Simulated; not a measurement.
# HfCo (Pm-3m): electronic heat capacity from the density of states

All numbers below come from an electronic-structure code, DFT r2SCAN, scalar-relativistic, plane waves, PAW.

Cutoff 500 eV; k points 14×14×14 on the computed 2-atom cell (Γ-centred); Gaussian smearing, width 0.10 eV; collinear spin from starting moments -0.2 1.57 μB.

Relaxed cell: Pm-3m, a = 3.168 Å, b = 3.168 Å, c = 3.168 Å, α = 90.00°, β = 90.00°, γ = 90.00°, 2 atoms in the primitive cell. Whether it is the stable form of this composition wasn't checked.

The density of states at the Fermi level is 0.736 states/eV in the cell of 2 atoms (1 formula unit; both spins, tetrahedra on a 21×21×21 mesh). The run ends with a moment of 0.95 μB a cell (largest on a site 1.43 μB), and the figure is for this state; a paramagnetic sample can have a quite different one. Another magnetic order, if the compound takes it, can change N(E_F) and the shape of the cell a good deal.

Question: What Sommerfeld coefficient does this give?

Answer: Per formula unit N(E_F) = 0.736 states/eV. γ = (π²/3) k_B² N(E_F) N_A = 2.357 mJ/(mol K²) per state/eV, so γ = 1.7 mJ/(mol K²), a mole of formula units. This is the bare band result: a measured γ of the same phase and magnetic order is as a rule larger by a factor 1 + λ from phonons and spin fluctuations. N(E_F) at one energy is sensitive to the mesh where the density of states has sharp peaks.

The state reached may not be the lowest one. Spin-orbit coupling is left out, which matters for the bands of heavy elements.

Only this magnetic start was tried.

Cost: 1 run of about 1.1 core-minutes, on Arm Neoverse V1 (shared hosts).